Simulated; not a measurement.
## RuTe$_{2}$: the gap under strain

RuTe$_{2}$, Pnnm, a = 5.235 Å, b = 6.347 Å, c = 3.992 Å. The structure is a COD entry; whether it is the stable form wasn't checked. The program: LDA, PAW, 420 eV, Γ-centred 8×6×10 mesh on 6 atoms, Gaussian smearing 0.02 eV; no spin polarisation. Series: equal strain along all axes, cell held, atoms relaxed; x is the strain in per cent. The gap is sought over the whole zone.

| x (%) | gap y (eV) |
| --- | --- |
| -3.0 | ? |
| -1.5 | 0.342 |
| 0.0 | 0.293 |
| 1.5 | 0.249 |
| 3.0 | 0.212 |

Question: Fit y = E0 + c1 x + c2 x² to the other rows, give the deformation potential for this strain, and predict the missing gap.

Answer: Least squares on the rows shown. y = 0.2927 − 0.03093 x + 0.001333 x². The deformation potential is 100 c1 = -3.09 eV per unit strain of each axis, or a third of that, -1.03 eV, as the usual dE_g/d ln V. At x = -3.0 the fit asked for gives 0.397 eV. The run gave 0.398 eV, so the fit is 0.001 eV too low, a small miss on the scale of the series. The form still works here, 33 % of the fitted range beyond its end.

Spin-orbit coupling is left out, which matters for the bands of heavy elements. Semilocal functionals give gaps under the measured ones; changes of the gap mostly carry over better.

Cost: 10 of the runs behind this (inputs of 6 atoms) needed 57 s to 5.1 min of wall time each (median 3.4 min), on one thread of Arm Neoverse N1 or Arm Neoverse V1. For example: LDA single point, 57 s; LDA relaxation (4 runs), 4.8 to 5.1 min each. This isn't a like-for-like benchmark. The hosts were shared with other jobs. The program was a development build.
